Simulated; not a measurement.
The system is LaBi.

```
Bi La
1.0
     0.00000    3.28250    3.28250
     3.28250    0.00000    3.28250
     3.28250    3.28250    0.00000
Bi La
1 1
Direct
  0.50000 0.50000 0.50000
  0.00000 0.00000 0.00000
```

```yaml
Program: an electronic-structure code
Task: relaxation of cell and atoms
Functional: LDA
Potentials_or_basis: built-in PAW
Cutoff: "420 eV (not typed: the program's choice for these potentials)"
k_mesh: 7 × 7 × 7
Occupations: fermi-dirac, width 0.05 eV
Spin: no spin polarisation
```

At the start: volume 35.37 Å³/atom.

Problem. Where does the relaxation end?

Solution. It ends after 4 steps and the volume is 34.41 Å³/atom (-2.7 %); space group Fm-3m (No. 225, to 0.05 Å).

The path:
| step | energy change (eV) | largest force (eV/Å) | volume (Å³) |
| --- | --- | --- | --- |
| 1 | 0.0000 | 0.0000 | 70.74 |
| 2 | -0.0059 | 0.0000 | 67.52 |
| 3 | -0.0098 | 0.0000 | 68.81 |
| 4 | -0.0096 | 0.0000 | 68.81 |

Final structure:
```yaml
crystal:
  lattice:
    - [0.00000, 3.25243, 3.25243]
    - [3.25243, 0.00000, 3.25243]
    - [3.25243, 3.25243, 0.00000]
  atoms:
    - { symbol: Bi, position: [0.50000, 0.50000, 0.50000] }
    - { symbol: La, position: [0.00000, 0.00000, 0.00000] }
```

Caveat: the plane-wave basis is chosen anew once the cell has moved, so the energies of steps on either side of that aren't comparable; the PAW data sets come from PBE, with cores solved anew for the run's functional, which leaves a small shift of forces and pressure.

Timing: the LDA cell relaxation behind this (2 atoms in its input) needed 1.4 s of wall time on 2 threads of AMD EPYC 9R45 (Zen 5), with a peak memory of 0.43 GiB. Command: `dft run input.yaml --threads 2 --pin off --max-ram 5632MiB --backend cpu --events-out ev --progress --plain --runs-dir out`. The host was shared, so the time is rough. The program was a development build.
